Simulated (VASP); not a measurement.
A calculation with VASP 6.6.1 of VS (native input, structure from a POSCAR):

The input INCAR:

```
PREC = Accurate
ENCUT = 520
EDIFF = 1E-6
ISMEAR = 0
SIGMA = 0.05
LREAL = F
LASPH = T
NELM = 120
ALGO = Normal
ISIF = 2
LWAVE = F
LCHARG = F
ISPIN = 2
MAGMOM = 2 2 0 0
LORBIT = 11
LMAXMIX = 4
GGA = PE
NBANDS = 31
```

Contents of KPOINTS:

```
regular mesh
0
Gamma
  9 9 5
```

POSCAR

```
VS
1.0
    3.3400000000      0.0000000000      0.0000000000
   -1.6700000000      2.8925248486      0.0000000000
    0.0000000000      0.0000000000      5.7850000000
V S
2 2
Cartesian
    0.0000000000      0.0000000000      2.8925000000
    0.0000000000      0.0000000000      0.0000000000
    1.6700000002      0.9641749494      4.3387500000
   -0.0000000002      1.9283498992      1.4462500000
```

Potentials or basis: VASP PAW PBE potentials, release 54 (V_sv, S).

The run is started by

```bash
$ cat potpaw_PBE.54/V_sv/POTCAR potpaw_PBE.54/S/POTCAR > POTCAR
$ mpirun -np 1 vasp_std > vasp.out
```

Question: Write the same calculation in another form: ASE script, structure from a CIF.

Answer: As run:

Contents of run.py:

```python
from ase.calculators.vasp import Vasp
from ase.dft.bandgap import bandgap
from ase.io import read

atoms = read('VS.cif', primitive_cell=True, subtrans_included=False)
atoms.set_initial_magnetic_moments([2.0, 2.0, 0.0, 0.0])
calc = Vasp(
    directory='calc',
    xc='pbe',
    pp='PBE',
    setups='recommended',
    pp_version='54',
    prec='Accurate',
    encut=520,
    ediff=1e-06,
    ismear=0,
    sigma=0.05,
    lreal=False,
    lasph=True,
    nelm=150,
    algo='Normal',
    isif=2,
    lwave=False,
    lcharg=False,
    ispin=2,
    lorbit=11,
    lmaxmix=4,
    kpts=[9, 9, 5],
    gamma=True,
)
atoms.calc = calc

print('energy (eV):', atoms.get_potential_energy())
print('free energy (eV):', atoms.get_potential_energy(force_consistent=True))
print('forces (eV/A):')
print(atoms.get_forces())
print('stress (eV/A^3, Voigt):', atoms.get_stress())
print('Fermi level (eV):', calc.get_fermi_level())
print('moment (muB):', atoms.get_magnetic_moment())
print('site moments (muB):', atoms.get_magnetic_moments())
gap, top, bottom = bandgap(calc)
print('band gap (eV):', gap, 'from (spin, k, band)', top, 'to', bottom)
```

File VS.cif:

```cif
data_VS
_cell_length_a 3.34000000
_cell_length_b 3.34000000
_cell_length_c 5.78500000
_cell_angle_alpha 90.00000000
_cell_angle_beta 90.00000000
_cell_angle_gamma 120.00000000
_space_group_name_H-M_alt 'P6_3/mmc'
_space_group_name_Hall '-P 6c 2c'
_space_group_IT_number 194
loop_
_space_group_symop_operation_xyz
'x,y,z'
'-x,-y,-z'
'x-y,x,z+1/2'
'-x+y,-x,-z+1/2'
'-y,x-y,z'
'y,-x+y,-z'
'-x,-y,z+1/2'
'x,y,-z+1/2'
'-x+y,-x,z'
'x-y,x,-z'
'y,-x+y,z+1/2'
'-y,x-y,-z+1/2'
'-y,-x,-z+1/2'
'y,x,z+1/2'
'-x,-x+y,-z'
'x,x-y,z'
'-x+y,y,-z+1/2'
'x-y,-y,z+1/2'
'y,x,-z'
'-y,-x,z'
'x,x-y,-z+1/2'
'-x,-x+y,z+1/2'
'x-y,-y,-z'
'-x+y,y,z'
loop_
_atom_site_label
_atom_site_type_symbol
_atom_site_symmetry_multiplicity
_atom_site_Wyckoff_symbol
_atom_site_fract_x
_atom_site_fract_y
_atom_site_fract_z
_atom_site_occupancy
V1 V 2 a 0.0000000000 0.0000000000 0.5000000000 1
S1 S 2 c 0.6666666667 0.3333333333 0.7500000000 1
```

Potentials or basis: VASP PAW PBE potentials, release 54 (V_sv, S).

Command:

```bash
$ python run.py
```

Both were run:

|  | native input, structure from a POSCAR | ASE script, structure from a CIF |
| --- | --- | --- |
| Pressure | -3.7 GPa | -3.7 GPa |
| Band gap on the k mesh | none (metal or under the smearing width) | none (metal or under the smearing width) |
| Net moment | 0.00 μB per cell | 0.00 μB per cell |
| Valence electrons inside the program's atomic spheres | V 11.57; S 3.74 | V 11.57; S 3.74 |

Keys that steer only the numerical path or the files written may differ.

Time and hardware: of two timed runs behind this (PBE single point; inputs of 4 atoms), the shorter needed 1.8 min of wall time and the longer 1.9 min, on one MPI rank of Intel Xeon 6975P-C (Granite Rapids). The hosts were shared with other jobs, which can slow a run.
